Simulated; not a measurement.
The system is SrC2.

```
Sr C
1.0
    -2.05715    2.05715    3.38300
     2.05715   -2.05715    3.38300
     2.05715    2.05715   -3.38300
Sr C
1 2
Direct
  0.00000 0.00000 0.00000
  0.58800 0.58800 0.00000
  0.41200 0.41200 0.00000
```

Program: an electronic-structure code. Alike in all runs: task band structure; potentials or basis built-in PAW; no spin polarisation; cell as given; k mesh 9 × 9 × 9; cutoff (eV) 420; smearing fermi-dirac 0.05 eV.

Problem. Order these runs on this cell by their pressure, lowest first.
A. level PBE
B. level PBEsol
C. level LDA

Solution. C (2.5 GPa), B (5.0 GPa), A (7.0 GPa).

Caveats: the PAW data sets come from PBE, with cores solved anew for the run's functional, which leaves a small shift of forces and pressure (some runs).

Run times: 3 timed runs behind this (inputs of 3 atoms) needed 4 to 9.1 s of wall time each, on 1 to 2 threads of Arm Neoverse V1 or Intel Xeon at 2.3 GHz. The hosts were shared with other jobs. The program was a development build.
